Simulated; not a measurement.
## BaC2 under changes of volume

One of the cells (23.530 Å³/atom); the others are scaled copies at fixed shape and fractional positions:

```xyz
3
Lattice="-2.2035 2.2035 3.6345 2.2035 -2.2035 3.6345 2.2035 2.2035 -3.6345" Properties=species:S:1:pos:R:3 pbc="T T T"
Ba    0.0000    0.0000    0.0000
C     0.0000    0.0000    3.0020
C     0.0000    0.0000    4.2670
```

The cell comes from a database or a generator and needn't be the stable form of this composition.

| Quantity | Value |
| --- | --- |
| Program | unnamed code |
| Functional | PBEsol |
| Potentials or basis | built-in PAW |
| Cutoff | 420 eV (not typed: the program's choice for these potentials) |
| k mesh | 9 × 9 × 9 |
| Occupations | fermi-dirac, width 0.05 eV |
| Spin | no spin polarisation |

| volume (Å³/atom) | energy over the lowest point (meV/atom) | pressure (GPa) | gap on the mesh (eV) | largest force (eV/Å) |
| --- | --- | --- | --- | --- |
| 22.118 | 3.33 | 1.9 | 1.43 | 1.782 |
| 22.589 | 0.00 | 0.4 | 1.49 | 1.128 |
| 23.059 | 1.02 | -1.0 | 1.54 | 0.514 |
| 23.530 | 5.98 | -2.3 | 1.58 | 0.063 |
| 24.000 | 14.46 | -3.5 | 1.63 | 0.605 |
| 24.471 | ? | ? | ? | ? |
| 24.942 | 40.67 | -5.4 | 1.70 | 1.594 |

Question: What does the run at 24.471 Å³/atom give?

Answer: Energy over the lowest point 26.13 meV/atom; pressure -4.5 GPa; gap on the mesh 1.67 eV; largest force 1.115 eV/Å.

Worked out: A Birch-Murnaghan fit of order 3 (a polynomial in V^(-2/3)) to the other rows has its minimum at 22.71 Å³/atom with B0 = V·E''(V) = 70 GPa and B' = 4.1 at fixed shape and positions, which overstates the stiffness. It gives 26.13 meV/atom at 24.471 Å³/atom, against the run's 26.13, and -dE/dV = -4.5 GPa, against -4.5. A parabola through the other rows of the gap, of slope 1.89 eV per unit of ln V there, gives 1.67 eV, against the run's 1.67.

Energies are extrapolated to zero smearing.

Caveats: odd divisions of the mesh miss points on the zone boundary, where band edges often lie, so the gap on the mesh can be too wide; spin-orbit coupling is left out, which moves the levels of the heavy elements; the PAW data sets come from PBE, with cores solved anew for the run's functional, which leaves a small shift of forces and pressure; forces of over 1 eV/Å show positions far from the minimum, so gaps and moduli don't describe the material at rest (some runs).

A mesh can miss the band edges.

Run times: 7 timed runs behind this (PBEsol single point; inputs of 3 atoms) needed 2.3 to 3.6 s of wall time each (median 2.9 s), on 2 threads of Intel Xeon at 2.7 GHz. Launch command: `dft run input.yaml --threads 2 --pin off --max-ram 5632MiB --backend cpu --events-out ev --progress --plain --runs-dir out`. The hosts were shared, so the times are rough. The program was a development build.
